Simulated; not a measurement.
# Mo$_{2}$N: how the energy converges with the cutoff

Mo$_{2}$N, P1, a = 5.225 Å, b = 5.294 Å, c = 5.292 Å, α, β, γ = 32.3°, 31.7°, 31.5°. The program: r2SCAN, PAW, cutoff varied, Γ-centred 12×12×12 mesh on 3 atoms, Gaussian smearing 0.10 eV; no spin polarisation. Single points at one geometry with displaced atoms, the cutoff alone changed; ΔE is the energy at zero smearing over the run at 600 eV. The runs up to 350 eV lie under the cutoff recommended for these PAW datasets.

| cutoff (eV) | ΔE (meV/atom) |
| --- | --- |
| 200 | ? |
| 250 | 690.75 |
| 300 | 141.69 |
| 350 | 26.32 |
| 500 | 1.83 |

**Question.** Assume ΔE falls exponentially with the cutoff, fit y = ln ΔE against x, the cutoff in eV, to the other rows, and predict the missing value.

**Answer.** y = 6.538, 4.954, 3.270, 0.604. Means x = 350.0, y = 3.8415; Σ(Δx)² = 35000, ΣΔxΔy = -810.9; the slope is their ratio. y = 11.95 − 0.02317 x, a factor of ten per 99 eV. At 200 eV this gives ΔE = 1504.18 meV/atom. The run gave 3343.97, a ratio of 0.45. Between neighbouring rows the decay runs from a factor of ten per 68 eV to one per 130 eV, so one exponential is only a rough guide. The fast fall gives way to a slow tail, so a fit to low cutoffs promises convergence too early. The reference at 600 eV isn't the complete basis: by the fit it lies 0.14 meV/atom above it, and every ΔE is lowered by that much, or by more if the decay slows beyond the rows, as it often does.

7 further runs of this set didn't finish or converge.

Cost: 6 of the runs behind this (r2SCAN single point; inputs of 3 atoms) needed 36 s to 2 min of wall time each (median 61 s), on one thread of Intel Xeon Platinum 8259CL (Skylake/Cascade Lake). Launch command: `dft run input.yaml --threads 1 --pin off --max-ram 2560MiB --backend cpu --events-out ev --progress --plain --runs-dir out`. The hosts were shared with other jobs. The program was a development build.
